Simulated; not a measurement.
A run of the program is set up as follows.

Contents of input.yaml:

```yaml
crystal:
  lattice:
    - [3.5098476785, 0.0, 0.0]
    - [-1.7549238393, 3.039617253, 0.0]
    - [0.0, 0.0, 6.59959885]
  atoms:
    - { symbol: Ta, position: [0.0, 0.0, 0.0] }
    - { symbol: Se, position: [0.3333333333, 0.6666666667, 0.24660727] }
    - { symbol: Se, position: [0.6666666667, 0.3333333333, 0.75339273] }
hamiltonian:
  xc: rpbe
  pseudopotentials: { kind: paw }
  dispersion: d4
kpoints:
  mp_grid: { grid: [9, 9, 4] }
scf:
  occupations: { method: fermi_dirac, width: 0.05 }
output:
  forces: true
  stress: true
  write_density: true
  write_potential: true
  elf: true
  volumetric_format: npy
relax:
  f_tol: 0.01
  max_steps: 40
  cell: { stress_tol: 0.05 }
```

Potentials or basis: built-in PAW.

The run is started by

```sh
$ dft run input.yaml --threads 2 --pin off --max-ram 5632MiB --backend cpu --events-out ev --progress --plain --runs-dir out
```

Task: Estimate the relaxed cell.

Result: a = 3.430 Å, b = 3.430 Å, c = 6.125 Å, α = 90.00°, β = 90.00°, γ = 120.00°.

Task: Predict the band gap on the k mesh.

Result: None (metal or under the smearing width).

Task: Predict the relaxed volume.

Result: 20.80 Å³/atom.

Task: What does it give for the space group after relaxing (to 0.05 Å)?

Result: P-3m1 (No. 164).

Final structure:
```
Ta Se
1.0
     3.43018    0.00000    0.00000
    -1.71509    2.97062    0.00000
     0.00000    0.00000    6.12515
Ta Se
1 2
Direct
  0.00000 0.00000 0.00000
  0.33333 0.66667 0.27397
  0.66667 0.33333 0.72603
```

Caveat: the PAW data sets come from PBE, with cores solved anew for the run's functional, which leaves a small shift of forces and pressure. The run has no spin-orbit coupling, so splittings on Ta are missing.

Time and hardware: the RPBE+D4 cell relaxation behind this (3 atoms in its input) needed 5.8 s of wall time on 2 threads of AMD EPYC 9R45 (Zen 5), with a peak memory of 0.45 GiB. The host was shared with other jobs. The program was a development build.
